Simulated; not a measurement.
# NiH: stress in a strained cell

NiH is deformed so: z strained by +2 % at fixed volume. What stress and forces result, by LAPW, PAW and all-electron datasets made for the crystal?

Method: DFT LDA, scalar-relativistic.

### 1 Starting point

It takes space group Fm-3m (No. 225, cubic). Conventional cell: a = 3.677 Å, b = 3.677 Å, c = 3.677 Å, α = 90.00°, β = 90.00°, γ = 90.00°. Ni (site symmetry m-3m) has 6 H at 1.84 Å as nearest neighbours. H (site symmetry m-3m) has 6 Ni at 1.84 Å as nearest neighbours.

Structure file:

```cif
data_structure
_symmetry_space_group_name_H-M 'Fm-3m'
_symmetry_Int_Tables_number 225
_cell_length_a 3.6773
_cell_length_b 3.6773
_cell_length_c 3.6773
_cell_angle_alpha 90.000
_cell_angle_beta 90.000
_cell_angle_gamma 90.000
_cell_volume 49.73
loop_
_atom_site_label
_atom_site_type_symbol
_atom_site_symmetry_multiplicity
_atom_site_Wyckoff_symbol
_atom_site_fract_x
_atom_site_fract_y
_atom_site_fract_z
_atom_site_occupancy
Ni1 Ni 4 a 0.00000 0.00000 0.00000 1
H1 H 4 b 0.50000 0.00000 0.00000 1
```

The file gives the conventional cell by its symmetry; the runs use the cell typed in the input.

Atoms are numbered in the order of the input: Ni1, H2.

### 2 After the deformation

Space group Fm-3m before, I4/mmm after.

### 3 All-electron LAPW

The input, input.yaml:

```yaml
crystal:
  lattice:
    - [0.0, 1.8205558163, 1.8754446706]
    - [1.8205558163, 0.0, 1.8754446706]
    - [1.8205558163, 1.8205558163, 0.0]
  atoms:
    - { symbol: Ni, position: [0.0, 0.0, 0.0] }
    - { symbol: H, position: [0.5, 0.5, 0.5] }
kpoints:
  mp_grid: { grid: [15, 15, 15] }
scf:
  occupations: { method: fermi_dirac, width: 0.05 }
hamiltonian:
  xc: lda
  pseudopotentials: { kind: all_electron, lapw: { basis_error: 0.0005 } }
output:
  forces: true
  stress: true
  eigenvalues: true
```

Started as:

```console
$ dft run input.yaml --threads 1 --pin off --max-ram 2048MiB --backend cpu --events-out ev --progress --plain --runs-dir out
```

The log of the run (excerpt; [...] marks lines left out):

```text
LAPW: plane waves up to 9.717 Å⁻¹, error target 5.0e-4 eV per atom; small_component_spin mean_spin; H in spheres of 0.615 Å, 1 of its electrons in bands, Dirac shells []; Ni in spheres of 1.206 Å, 18 of its electrons in bands, Dirac shells []
[...]
Pseudopotentials: kind: all_electron
Pseudopotential: Ni, LAPW, valence charge 18, Koelling and Harmon's equation, gaussian nucleus
Pseudopotential: H, LAPW, valence charge 1, Koelling and Harmon's equation, gaussian nucleus
Functional definition: SPW92
[...]
Crystal: 2 atoms, lattice volume = 12.432 Å³
Basis set: ecut = 359.70351475786197 eV, 177 PW (Γ), FFT grids on a1−a2, a2, a3, exchange–correlation at level 2
Bands: 14, of which v1, the nominal top of the filled ones, is band 10 counted from 1 (9 counted from 0)
Symmetry: 16 space group operations
Space group: I4/mmm (ITA 139), of the structure as read, at distance tolerance 2.3e-5 Å
k-points: 288 of 3375
[...]
SCF iter   1: F=—  HF=-41332.592147 eV  |F-HF|=—  |Δ(HF+E_count)|=         —  Δρ=1.94e-2  dr2=2.79e-2  ethr=1.48e-4  ⟨swp⟩=3.0  Hψ=30411  notcnv=0
[...]
the basis was enlarged: its passes take 38.3 KiB over the memory plan, 1 of 1 planned eigensolver slots
[...]
SCF iter   6: F=-41332.526676 eV  HF=-41332.526676 eV  |F-HF|=3.02e-9  |Δ(HF+E_count)|=   1.13e-7  Δρ=5.00e-6  dr2=1.47e-9  ethr=3.81e-10  ⟨swp⟩=2.0  Hψ=10563  notcnv=0
[...]
SCF converged after 6 iterations
Free energy (F): -41332.526676 eV
[...]
E sigma→0 (E₀):  -41332.523263 eV
Entropy (-TS):   -0.006828 eV (-3.414 meV/atom)
Fermi energy:    17.168341 eV
[...]
--- Forces (eV/Å), atoms counted from 1 ---
  atom   1  Ni     0.00000000     0.00000000     0.00000000
  atom   2  H      0.00000000    -0.00000000    -0.00000000
[...]
--- Stress (GPa, compression-positive) ---
       -6.497812      -0.000000       0.000000
       -0.000000      -6.497812       0.000000
        0.000000       0.000000      -9.819263
  P = ⅓ Tr σ = -7.6050 GPa (-76.050 kbar)
--- Band table (eV; the first three rows and the last of 288) ---
  k-point 0: bands = ["-85.1091", "-45.8864", "-45.8864", "-45.8702", "4.6584", "14.9324", "15.1227", "15.1227", "15.8336", "15.9857", "32.3356", "38.3270", "38.4049", "38.4405"]
[...]
```

It took 24 s on 1 thread of Arm Neoverse V1, shared host; peak memory 0.52 GiB.

Read from it: pressure -7.60 GPa; no gap.

### 4 PAW with frozen cores

input.yaml, as its differences from that of step 3:

```diff
@@ -14,3 +14,3 @@
   xc: lda
-  pseudopotentials: { kind: all_electron, lapw: { basis_error: 0.0005 } }
+  pseudopotentials: { kind: paw }
 output:
@@ -19 +19,2 @@
   eigenvalues: true
+  efg: { contact_densities: true }
```

Started as:

```console
$ dft run input.yaml --threads 1 --pin off --max-ram 2048MiB --backend cpu --events-out ev --progress --plain --runs-dir out
```

The log of the run (excerpt; [...] marks lines left out):

```text
[...]
Pseudopotentials: kind: paw
Pseudopotential: Ni, paw, valence charge 18, recommended cutoff 420 eV (normal)
Pseudopotential: H, paw, valence charge 1, recommended cutoff 420 eV (normal)
[... 1 set-up line as earlier in the session ...]
[...]
Crystal: 2 atoms, lattice volume = 12.432 Å³
Basis set: ecut = 420 eV, 259 PW (Γ)
Bands: 14, of which v1, the nominal top of the filled ones, is band 10 counted from 1 (9 counted from 0)
[... 2 set-up lines as earlier in the session ...]
k-points: 288 of 3375
[...]
SCF iter   1: F=—  HF=-5789.289216 eV  |F-HF|=—  |Δ(HF+E_count)|=         —  Δρ=1.76e-2  dr2=1.55e-2  ethr=1.77e-3  ⟨swp⟩=5.6  Hψ=20345  notcnv=0
[...]
SCF iter   6: F=-5789.283100 eV  HF=-5789.283100 eV  |F-HF|=1.39e-10  |Δ(HF+E_count)|=  9.57e-10  Δρ=2.98e-6  dr2=3.48e-10  ethr=7.30e-11  ⟨swp⟩=3.2  Hψ=14585  notcnv=0
[...]
--- Forces (eV/Å), atoms counted from 1 ---
  atom   1  Ni     0.00000000     0.00000000     0.00000000
  atom   2  H      0.00000000    -0.00000000    -0.00000000
[...]
--- Stress (GPa, compression-positive) ---
       -6.425848       0.000000       0.000000
        0.000000      -6.425848      -0.000000
        0.000000      -0.000000      -9.748704
  P = ⅓ Tr σ = -7.5335 GPa (-75.335 kbar)
--- PAW observables at the nuclei: V_zz in 10²¹ V/m², potentials from the cell's mean, atoms counted from 1 ---
  atom   1  Ni V_zz =    +0.215400   η = 0.0000   by run symmetry: allowed
            electrostatic potential = -3574.851193 V   contact ρ = 129686.765177 e/Å³
  atom   2  H  V_zz =    -0.115714   η = 0.0000   by run symmetry: allowed
            electrostatic potential = -48.585219 V   contact ρ = 2.380056 e/Å³
--- Band table (eV; the first three rows and the last of 288) ---
  k-point 0: bands = ["-85.2347", "-46.0114", "-46.0114", "-45.9938", "4.5293", "14.8107", "15.0018", "15.0018", "15.7126", "15.8636", "32.1745", "38.2452", "38.2985", "38.3610"]
[...]
```

Run time: 4.2 s. Hardware: 1 thread of Arm Neoverse V1, shared host; peak memory 0.41 GiB.

Result: pressure -7.53 GPa; no gap; Vzz Ni1 0.22 (η = 0.00), H2 -0.12 (η = 0.00) (10²¹ V/m²).

### 5 All-electron PAW on datasets made for the crystal

input.yaml, as its differences from that of step 4:

```diff
@@ -14,3 +14,3 @@
   xc: lda
-  pseudopotentials: { kind: paw }
+  pseudopotentials: { kind: all_electron, datasets: crystal }
 output:
```

Started as:

```console
$ dft run input.yaml --threads 1 --pin off --max-ram 2048MiB --backend cpu --events-out ev --progress --plain --runs-dir out
```

The log of the run (excerpt; [...] marks lines left out):

```text
[...]
[... 1 set-up line as earlier in the session ...]
Pseudopotential: Ni, paw, valence charge 18, recommended cutoff 400 eV (normal), Koelling and Harmon's equation, gaussian nucleus
Pseudopotential: H, paw, valence charge 1, recommended cutoff 400 eV (normal), Koelling and Harmon's equation, gaussian nucleus
[... 1 set-up line as earlier in the session ...]
[...]
Crystal: 2 atoms, lattice volume = 12.432 Å³
Basis set: ecut = 400 eV, 247 PW (Γ)
Bands: 10, of which v1, the nominal top of the filled ones, is band 6 counted from 1 (5 counted from 0)
[... 2 set-up lines as earlier in the session ...]
k-points: 288 of 3375
[...]
SCF iter   1: F=—  HF=-41333.663963 eV  |F-HF|=—  |Δ(HF+E_count)|=         —  Δρ=2.14e-1  dr2=4.58e0  ethr=4.07e-2  ⟨swp⟩=2.0  Hψ=16966  notcnv=0
[...]
--- Forces (eV/Å), atoms counted from 1 ---
  atom   1  Ni     0.00000000     0.00000000     0.00000000
  atom   2  H      0.00000000    -0.00000000    -0.00000000
[...]
--- Stress (GPa, compression-positive) ---
       -6.497100      -0.000000       0.000000
       -0.000000      -6.497100       0.000000
        0.000000       0.000000      -9.818095
  P = ⅓ Tr σ = -7.6041 GPa (-76.041 kbar)
  It holds what live shells' own plane waves past their cutoff add
--- PAW observables at the nuclei: V_zz in 10²¹ V/m², potentials from the cell's mean, atoms counted from 1 ---
  atom   1  Ni V_zz =    +0.207926   η = 0.0000   by run symmetry: allowed
            electrostatic potential = -3571.972410 V   contact ρ = 129755.944383 e/Å³
  atom   2  H  V_zz =    -0.118184   η = 0.0000   by run symmetry: allowed
            electrostatic potential = -48.593672 V   contact ρ = 2.384469 e/Å³
--- Band table (eV; the first three rows and the last of 288) ---
  k-point 0: bands = ["4.6584", "14.9324", "15.1226", "15.1226", "15.8337", "15.9859", "32.3354", "38.3270"]
[...]
```

It took 17 s on 1 thread of Arm Neoverse V1, shared host; peak memory 0.6 GiB.

This run gives: pressure -7.60 GPa; no gap; Vzz Ni1 0.21 (η = 0.00), H2 -0.12 (η = 0.00) (10²¹ V/m²).

### 6 Side by side

Stress (GPa, compression positive):

| method | xx | yy | zz | yz | xz | xy |
| --- | --- | --- | --- | --- | --- | --- |
| LAPW | -6.50 | -6.50 | -9.82 | 0.00 | 0.00 | 0.00 |
| PAW | -6.43 | -6.43 | -9.75 | 0.00 | 0.00 | 0.00 |
| crystal datasets | -6.50 | -6.50 | -9.82 | 0.00 | 0.00 | 0.00 |

| method | pressure (GPa) | Vzz Ni1 (10²¹ V/m²) | Vzz H2 (10²¹ V/m²) | SCF cycles, all passes | time |
| --- | --- | --- | --- | --- | --- |
| LAPW | -7.60 | – | – | 6 | 24 s |
| PAW | -7.53 | 0.22 | -0.12 | 6 | 4.2 s |
| crystal datasets | -7.60 | 0.21 | -0.12 | 8 | 17 s |

### 7 What came out

| quantity | value |
| --- | --- |
| pressure | LAPW -7.60, PAW -7.53, crystal datasets -7.60 GPa |
| largest shear or deviatoric stress (LAPW) | 2.21 GPa |

The largest part of the stress beyond the pressure is 2.21 GPa in size, in the zz component; the atoms are carried along and not relaxed. No run of the undeformed cell stands beside it, so the pressure holds what the given cell had before the change. PAW: stress within 0.07 GPa of LAPW. Crystal datasets: stress within 0.01 GPa of LAPW. Spin polarisation is left out here, though a magnetic state may lie well lower.
